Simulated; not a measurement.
# LaI2 (I4/mmm): single point with LDA

Aim: the single point of LaI2 with LDA.

All numbers are computed with an electronic-structure code; they aren't measurements. Logs are shortened: lines on timing, memory, paths and dates and some standing lists are left out, and cuts for length are marked.

### Step 1. The structure

It takes space group I4/mmm (No. 139, tetragonal). The conventional cell has a = 3.922 Å, b = 3.922 Å, c = 13.970 Å, α = 90.00°, β = 90.00°, γ = 90.00°. La (site symmetry 4/mmm) has 8 I at 3.35 Å as nearest neighbours. I (site symmetry 4mm) has 4 La at 3.35 Å and 1 I at 3.77 Å as nearest neighbours.

### Step 2. Single point, LDA

The input, input.yaml:

```yaml
crystal:
  lattice:
    - [-1.961, 1.961, 6.985]
    - [1.961, -1.961, 6.985]
    - [1.961, 1.961, -6.985]
  atoms:
    - { symbol: La, position: [0.0, 0.0, 0.0] }
    - { symbol: I, position: [0.635, 0.635, 0.0] }
    - { symbol: I, position: [0.365, 0.365, 0.0] }
hamiltonian:
  xc: lda
  pseudopotentials: { kind: paw }
kpoints:
  mp_grid: { grid: [10, 10, 10] }
scf:
  occupations: { method: gaussian, width: 0.1 }
output:
  forces: true
  stress: true
  eigenvalues: true
```

Potentials or basis: built-in PAW.

Started as:

```bash
$ dft run input.yaml --threads 2 --pin off --max-ram 5632MiB --backend cpu --events-out ev --progress --plain --runs-dir out
```

Output:

```text
Warning: RAYON_NUM_THREADS=2 ignored (pool sized by the plan → 2); use --threads N
basis.fft_grid_basis auto: the FFT boxes are laid along the combinations [[1, 0, 1], [0, 1, 1], [0, 0, 1]] of the cell's own vectors, 3.922, 3.922 and 7.515 Å long. The dense box has 27×27×54 points. Along the cell's own vectors, as sized, it would have 54×54×54, 4.00 times as many. Of the 16 symmetry operations that the crystal satisfies within crystal.symmetry.tolerance (time reversal apart; of a slab, those that keep its plane) the dense box along the cell's own vectors carries 16, and the one as laid loses 12 of those. basis.fft_grid_basis: typed keeps the cell's own vectors: state it where this run's energies or levels are differenced outside the engine with another run's, or held beside a run that keeps those vectors.
Engine: dft, aarch64-unknown-linux-gnu
Pseudopotentials: kind: paw
Pseudopotential: La, paw, valence charge 11, recommended cutoff 420 eV (normal), La.paw
Pseudopotential: I, paw, valence charge 17, recommended cutoff 420 eV (normal), I.paw
Functional definition: SPW92
  exchange = slater_x
  correlation = pw_c
Crystal: 3 atoms, lattice volume = 107.444 Å³
Basis set: ecut = 420 eV, 2139 PW (Γ), FFT grids on a1+a3, a2+a3, a3
Bands: 27, of which v1, the nominal top of the filled ones, is band 23 counted from 1 (22 counted from 0)
Symmetry: 16 space group operations
Space group: I4/mmm (ITA 139), of the structure as read, at distance tolerance 4.8e-5 Å
k-points: 102 of 1000
Non-local potential: La, projectors of the file, l = 0: 3, l = 1: 2, l = 2: 2, l = 3: 3
Non-local potential: I, projectors of the file, l = 0: 2, l = 1: 2, l = 2: 2, l = 3: 2
PAW form: soft (Blöchl's): semilocal exchange-correlation on the pseudo side does not see the compensation charge
PAW frozen core: La, regenerated for the run's functional, and the local potential with it (the file was generated under x = pbe(κ = 0.804, μ = 0.2195149727645171), c = pbe(β = 0.06672455060314922))
PAW frozen core: I, regenerated for the run's functional, and the local potential with it (the file was generated under x = pbe(κ = 0.804, μ = 0.2195149727645171), c = pbe(β = 0.06672455060314922))
PAW one-centre angular grid: La, 590 points (default); XC on 64 Gauss nodes
PAW one-centre angular grid: I, 590 points (default); XC on 64 Gauss nodes
Initial density: superposition of atomic densities (neutral atoms: chi_scale 0, normalization atom), corrected by the library's trained network
Initial wavefunctions: pseudopotential atomic-orbital guess
Functional: x = slater, c = lda
SCF iter   1: F=—  HF=-20792.273141 eV  |F-HF|=—  |Δ(HF+E_count)|=         —  Δρ=6.10e-3  dr2=7.43e-2  ethr=1.77e-3  ⟨swp⟩=5.9  Hψ=11990  notcnv=0
preconditioner: auto → LDOS  [metal: Δε(μ)=0.120 eV  Ē_g=7.055 eV  σ=0.100 eV  W_gap=0.48  n_scr=24 (ndim 8)  ℏωp=14.8 eV  f_vac=0.038  D(μ)=0.62/eV (n_scr^D=2)  β→1.0]
SCF iter   2: F=—  HF=-20792.280847 eV  |F-HF|=—  |Δ(HF+E_count)|=   7.71e-3  Δρ=4.43e-3  dr2=1.20e-1  ethr=1.65e-4  ⟨swp⟩=3.6  Hψ=6561  notcnv=0  defer=14
SCF iter   3: F=—  HF=-20792.259349 eV  |F-HF|=—  |Δ(HF+E_count)|=   2.15e-2  Δρ=2.12e-3  dr2=1.69e-2  ethr=1.65e-4  ⟨swp⟩=3.7  Hψ=6306  notcnv=0  defer=14
SCF iter   4: F=—  HF=-20792.255579 eV  |F-HF|=—  |Δ(HF+E_count)|=   3.77e-3  Δρ=3.36e-4  dr2=4.94e-4  ethr=3.75e-5  ⟨swp⟩=3.0  Hψ=5770  notcnv=0  defer=14
SCF iter   5: F=—  HF=-20792.255466 eV  |F-HF|=—  |Δ(HF+E_count)|=   1.13e-4  Δρ=9.55e-5  dr2=1.94e-5  ethr=1.10e-6  ⟨swp⟩=2.0  Hψ=3442  notcnv=0  defer=14
SCF iter   6: F=—  HF=-20792.255463 eV  |F-HF|=—  |Δ(HF+E_count)|=   2.58e-6  Δρ=2.97e-5  dr2=7.27e-7  ethr=4.32e-8  ⟨swp⟩=3.2  Hψ=5815  notcnv=0  defer=13
SCF iter   7: F=-20792.255464 eV  HF=-20792.255464 eV  |F-HF|=2.66e-9  |Δ(HF+E_count)|=   2.14e-7  Δρ=5.32e-6  dr2=2.33e-8  ethr=2.22e-10  ⟨swp⟩=8.8  Hψ=14223  notcnv=0
SCF 1 converged in 7 iterations: F = -20792.255464 eV  dr2 = 2.33e-8
SCF converged after 7 iterations
Free energy (F): -20792.255464 eV
Harris-Foulkes:  -20792.255464 eV  (|F-HF|=2.66e-9)
Internal energy: -20792.252287 eV  (E = F + TS)
E sigma→0 (E₀):  -20792.253876 eV
Entropy (-TS):   -0.003176 eV (-1.059 meV/atom)
Fermi energy:    9.787396 eV
--- Per-component energies (eV) ---
  E_band       = -758.050622
  E_kinetic    = 572.700119
  E_local      = -4182.965628  (includes V_loc(G=0)·N_el)
  E_nonlocal   = -71.742910
  E_hartree    = 2118.655656
  E_xc         = -393.886515
  E_vxc        = -405.991614  (∫ρ·V_xc dr)
  E_paw        = -14564.412320  (= ΣΔE_a)
  E_vpaw       = -907.363237  (= ΣTr[D̂ρ^β])
  E_aug_tail   = 0.000120  (compensation charges beyond the density's cutoff)
  E_ewald      = -4272.485955
  E_core_change = 1.885146  (= ΣΔE_core)
  E_smearing   = -0.003176  (= −TS)
  E_closure    = 0.000000  (closes the sum)
  Σ components = -20792.255464   (vs F -20792.255464, Δ=0.00e0)
--- Forces (eV/Å), atoms counted from 1 ---
  atom   1  La     0.00000000     0.00000000     0.00000000
  atom   2  I     -0.00000000     0.00000000    -0.27430684
  atom   3  I      0.00000000    -0.00000000     0.27430684
  max |Σ_I F_I| component: 5.55e-17 eV/Å
--- Stress (GPa, compression-positive) ---
       -2.626699      -0.000000       0.000000
       -0.000000      -2.626699      -0.000000
        0.000000      -0.000000      -2.087502
  P = ⅓ Tr σ = -2.4470 GPa (-24.470 kbar)
--- Band table (eV; the first three rows and the last of 102) ---
  k-point 0: bands = ["-36.3423", "-36.3421", "-36.3389", "-36.3389", "-36.3303", "-36.3303", "-36.3302", "-36.3302", "-36.3274", "-36.3255", "-23.8548", "-7.8375", "-7.2337", "-7.2337", "-4.7762", "-3.8544", "3.8607", "6.5033", "6.5033", "7.1217", "7.1217", "7.3190", "8.5428", "10.4028", "10.6493", "10.7016", "10.7016"]
  k-point 1: bands = ["-36.3423", "-36.3422", "-36.3386", "-36.3386", "-36.3303", "-36.3303", "-36.3302", "-36.3301", "-36.3273", "-36.3254", "-23.8468", "-7.7959", "-7.3406", "-7.2817", "-4.6163", "-3.8785", "4.0586", "6.1740", "6.4932", "6.4982", "6.7676", "7.2232", "9.0590", "10.5272", "10.6037", "10.6787", "10.7051"]
  k-point 2: bands = ["-36.3425", "-36.3424", "-36.3378", "-36.3378", "-36.3305", "-36.3304", "-36.3303", "-36.3301", "-36.3270", "-36.3252", "-23.8261", "-7.6954", "-7.5387", "-7.4048", "-4.2998", "-3.9085", "4.4459", "5.4890", "5.6094", "6.2178", "6.2338", "7.1212", "9.9426", "10.4376", "10.6566", "10.6914", "10.7094"]
  k-point 101: bands = ["-36.3422", "-36.3422", "-36.3389", "-36.3388", "-36.3306", "-36.3306", "-36.3298", "-36.3298", "-36.3273", "-36.3255", "-23.8548", "-7.8513", "-7.2338", "-7.2338", "-4.5273", "-4.1363", "4.8846", "5.6789", "6.7875", "6.7875", "6.8098", "6.8098", "8.5244", "10.1751", "10.4226", "10.6930", "10.6930"]
```

Run time: 9.7 s. Hardware: 2 threads of Arm Neoverse V2, shared host; peak memory 0.51 GiB.

Results:

```yaml
Free_energy: -20792.2555 eV
Pressure: -2.4 GPa
Largest_force: 0.274 eV/Å
Band_gap_on_the_k_mesh: none (metal or under the smearing width)
```

Forces on the atoms (eV/Å):
```
La   0.000  0.000  0.000
I    0.000  0.000 -0.274
I    0.000  0.000  0.274
```

Stress tensor (GPa, compression positive):
```
-2.63  0.00  0.00
 0.00 -2.63  0.00
 0.00  0.00 -2.09
```

Levels at points of the mesh, in eV from the Fermi level:
| k point | band 20 | band 21 | band 22 | band 23 | band 24 | band 25 | band 26 | band 27 |
| --- | --- | --- | --- | --- | --- | --- | --- | --- |
| (0.00, 0.00, 0.00) | -2.67 | -2.67 | -2.47 | -1.24 | 0.62 | 0.86 | 0.91 | 0.91 |
| (0.00, 0.00, -0.50) | -4.87 | -4.36 | -2.84 | 0.48 | 0.85 | 0.85 | 1.00 | 1.09 |
| (0.00, -0.50, 0.00) | -3.37 | -3.21 | -2.53 | -0.43 | 0.76 | 0.82 | 0.87 | 0.99 |
| (-0.50, -0.50, -0.50) | -3.00 | -2.98 | -2.98 | -1.26 | 0.39 | 0.64 | 0.91 | 0.91 |

Caveat: an odd number of electrons without spin polarisation forces a metal; a magnetic or distorted state may lie lower; the PAW data sets come from PBE, with cores solved anew for the run's functional, which leaves a small shift of forces and pressure. The run has no spin-orbit coupling, so splittings on I, La are missing.
